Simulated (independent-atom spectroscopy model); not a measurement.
Electron-excited X-ray lines of LiPtF₆

Material: LiPtF₆, density 5.564 g/cm³ (from a DFT-relaxed cell). Line intensities are computed for a thin foil, without absorption or detector efficiency. Only a fixed set of main lines is modelled (Kα, Kβ; from Sc Lℓ, Lη, Lα, Lβ1-4,6,15, Lγ1-3; from Gd Mα and Mβ, which are rough), and Siegbahn partners within 80 eV are merged at their weighted mean. Lines under 0.5 % are left out.

Conditions: 200 keV beam, spectrum up to 10 keV.

| energy (keV) | assignment | relative intensity |
| --- | --- | --- |
| 0.677 | F Kα1,2 | 100.0 |
| 2.050 | Pt Mα1,2 | 45.1 |
| 2.127 | Pt Mβ | 21.0 |
| 8.266 | Pt Lℓ | 1.4 |
| 9.362 | Pt Lα2 | 3.0 |
| 9.443 | Pt Lα1 | 26.1 |

No peak is listed for Li: its lines are not excited, lie outside the range or fall under the cut.
